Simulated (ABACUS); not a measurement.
# NiI2 under changes of volume

One of the cells (28.618 Å³/atom); the others are scaled copies at fixed shape and fractional positions:

```
I Ni
1.0
     1.94600    1.12352    6.54467
    -1.94600    1.12352    6.54467
     0.00000   -2.24705    6.54467
I Ni
2 1
Direct
  0.75000 0.75000 0.75000
  0.25000 0.25000 0.25000
  0.00000 0.00000 0.00000
```

- Program: ABACUS 3.10.1
- Functional: PBE
- Potentials or basis: SPMS ONCV 1.0 PBE
- Cutoff: 1361 eV
- Density cutoff: 5442 eV
- Basis: DZP LCAO (the cutoffs set its grid)
- k mesh: 7 × 7 × 7
- Occupations: fermi-dirac, width 0.05 eV
- Spin: collinear spin, ferromagnetic start
- Starting moments: [0.0, 0.0, 1.0] μB

```csv
volume (Å³/atom),energy over the lowest point (meV/atom),pressure (GPa),moment (μB per cell),largest force (eV/Å)
26.901,25.33,3.7,1.83,0.370
27.473,13.82,2.6,1.87,0.475
28.046,5.96,1.6,1.91,0.569
28.618,1.46,0.8,1.93,0.655
29.191,0.00,-0.1,1.95,0.733
29.763,?,?,?,?
30.335,5.09,-1.4,1.97,0.867
```

**Question.** What does the run at 29.763 Å³/atom give?

**Answer.** Energy over the lowest point 1.31 meV/atom; pressure -0.8 GPa; moment 1.96 μB per cell; largest force 0.804 eV/Å.

Worked out: A Birch-Murnaghan fit of order 3 (a polynomial in V^(-2/3)) to the other rows has its minimum at 29.20 Å³/atom with B0 = V·E''(V) = 39 GPa and B' = 3.8 at fixed shape and positions, which overstates the stiffness. It gives 1.29 meV/atom at 29.763 Å³/atom, against the run's 1.31, and -dE/dV = -0.7 GPa, against -0.8. A parabola through the other rows of the moment, of slope 0.0155 μB per Å³/atom there, gives 1.96 μB, against the run's 1.96.

Energies are extrapolated to zero smearing.

Caveats: the atomic orbitals were generated for these runs and aren't a published set; the basis of atomic orbitals isn't converged, which shifts pressures, moduli and gaps.

Cost: 7 timed runs behind this (PBE equation of state; inputs of 3 atoms) needed 34 to 45 s of wall time each (median 41 s), on 4 MPI ranks of AMD EPYC 9R45 (Zen 5). The hosts were shared with other jobs.
